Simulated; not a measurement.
input.yaml

```yaml
crystal:
  lattice:
    - [3.788369058, 0.0, 0.0]
    - [-1.8941845289, 3.2808238431, 0.0]
    - [0.0, 0.0, 4.2191982]
  atoms:
    - { symbol: "Y", position: [0.0, 0.0, 0.0] }
    - { symbol: Si, position: [0.3333333333, 0.6666666667, 0.5] }
    - { symbol: Si, position: [0.6666666667, 0.3333333333, 0.5] }
basis:
  ecutwfc: 420
kpoints:
  mp_grid: { grid: [12, 12, 10] }
hamiltonian:
  xc: pbe
scf:
  occupations: { method: gaussian, width: 0.1 }
output:
  forces: true
  stress: true
  eigenvalues: true
```

Command:
```bash
dft run input.yaml --threads 1 --pin off --max-ram 1331MiB --backend cpu --events-out ev --progress --plain --runs-dir out
```

Computed with an electronic-structure code, DFT PBE, scalar-relativistic, plane waves, PAW.

Part of what the program printed, abridged:

```
Pseudopotentials: kind: paw
Pseudopotential: Y, paw, valence charge 11, recommended cutoff 420 eV (normal)
Pseudopotential: Si, paw, valence charge 4, recommended cutoff 420 eV (normal)
Functional definition: PBE
Crystal: 3 atoms, lattice volume = 52.440 Å³
Basis set: ecut = 420 eV, 1011 PW (Γ), exchange–correlation on 54×54×60 points (8 copies of the dense FFT grid, shifted against one another)
Bands: 14, of which v1, the nominal top of the filled ones, is band 10 counted from 1 (9 counted from 0)
Symmetry: 24 space group operations
Space group: P6/mmm (ITA 191), of the structure as read, at distance tolerance 3.7e-5 Å
k-points: 114 of 1440
Initial density: superposition of atomic densities (neutral atoms: chi_scale 0, normalization atom), corrected by the library's trained network
Initial wavefunctions: pseudopotential atomic-orbital guess
Functional: x = pbe(κ = 0.804, μ = 0.21951497), c = pbe(β = 0.06672455)
SCF iter   1: F=—  HF=-5121.400608 eV  |F-HF|=—  |Δ(HF+E_count)|=         —  Δρ=1.67e-3  dr2=1.10e-3  ethr=1.77e-3  ⟨swp⟩=5.1  Hψ=9299  notcnv=0
SCF iter   2: F=—  HF=-5121.400262 eV  |F-HF|=—  |Δ(HF+E_count)|=   3.46e-4  Δρ=1.04e-3  dr2=4.83e-4  ethr=5.78e-6  ⟨swp⟩=2.0  Hψ=3114  notcnv=0
SCF iter   3: F=—  HF=-5121.400486 eV  |F-HF|=—  |Δ(HF+E_count)|=   2.23e-4  Δρ=5.94e-4  dr2=6.86e-4  ethr=2.54e-6  ⟨swp⟩=2.1  Hψ=2227  notcnv=0
SCF iter   4: F=—  HF=-5121.400298 eV  |F-HF|=—  |Δ(HF+E_count)|=   1.88e-4  Δρ=1.38e-4  dr2=2.57e-5  ethr=2.54e-6  ⟨swp⟩=2.1  Hψ=2025  notcnv=0
SCF iter   5: F=—  HF=-5121.400297 eV  |F-HF|=—  |Δ(HF+E_count)|=   2.04e-7  Δρ=2.99e-5  dr2=2.36e-7  ethr=1.35e-7  ⟨swp⟩=2.1  Hψ=2105  notcnv=0
SCF iter   6: F=—  HF=-5121.400298 eV  |F-HF|=—  |Δ(HF+E_count)|=   2.20e-7  Δρ=1.55e-5  dr2=4.18e-7  ethr=5.26e-10  ⟨swp⟩=6.5  Hψ=7753  notcnv=0
SCF iter   7: F=-5121.400298 eV  HF=-5121.400298 eV  |F-HF|=5.23e-10  |Δ(HF+E_count)|=   1.13e-7  Δρ=1.43e-6  dr2=1.05e-9  ethr=5.26e-10  ⟨swp⟩=2.7  Hψ=5450  notcnv=0
SCF 1 converged in 7 iterations: F = -5121.400298 eV  dr2 = 1.05e-9
SCF converged after 7 iterations
Free energy (F): -5121.400298 eV
Harris-Foulkes:  -5121.400298 eV  (|F-HF|=5.23e-10)
Internal energy: -5121.391642 eV  (E = F + TS)
E sigma→0 (E₀):  -5121.395970 eV
Entropy (-TS):   -0.008655 eV (-2.885 meV/atom)
Fermi energy:    12.273337 eV
--- Per-component energies (eV) ---
  E_band       = -47.119402
  E_kinetic    = 397.313775
  E_local      = -566.661789  (includes V_loc(G=0)·N_el)
  E_nonlocal   = 103.059048
  E_hartree    = 188.879448
  E_xc         = -289.208504
  E_vxc        = -299.981445  (∫ρ·V_xc dr)
  E_paw        = -3851.505869  (= ΣΔE_a)
  E_vpaw       = -58.608024  (= ΣTr[D̂ρ^β])
  E_aug_tail   = 0.000016  (compensation charges beyond the density's cutoff)
  E_ewald      = -1103.267767
  E_smearing   = -0.008655  (= −TS)
--- Forces (eV/Å), atoms counted from 1 ---
  atom   1  Y      0.00000000     0.00000000     0.00000000
  atom   2  Si     0.00000000     0.00000000     0.00000000
  atom   3  Si     0.00000000     0.00000000     0.00000000
--- Stress (GPa, compression-positive) ---
       21.743956       0.000000       0.000000
        0.000000      21.743956       0.000000
        0.000000       0.000000      -0.888391
  P = ⅓ Tr σ = 14.1998 GPa (141.998 kbar)
--- Band table (eV; the first three rows and the last of 114) ---
  k-point 0: bands = ["-30.3326", "-10.4589", "-10.2639", "-10.2639", "-0.8507", "8.7972", "8.9582", "8.9582", "10.1076", "12.7023", "13.4972", "13.4972", "14.8188", "14.8188"]
  k-point 1: bands = ["-30.3322", "-10.4737", "-10.2631", "-10.2631", "-0.7768", "8.1938", "9.0062", "9.0062", "10.7149", "12.7647", "13.0359", "13.0359", "15.1112", "15.1112"]
  k-point 2: bands = ["-30.3312", "-10.5123", "-10.2608", "-10.2608", "-0.5743", "7.2689", "9.1416", "9.1416", "11.6864", "12.3894", "12.3894", "12.9453", "14.4056", "14.4056"]
  k-point 113: bands = ["-30.3019", "-10.4903", "-10.4655", "-10.4655", "2.6873", "2.6873", "6.4515", "9.1620", "9.1620", "13.5106", "15.6627", "15.6627", "16.0682", "16.5901"]
```

The run converged.

Run time: the PBE single point behind this (3 atoms in its input) took 11 s on one thread (processor not recorded). The program was a development build.
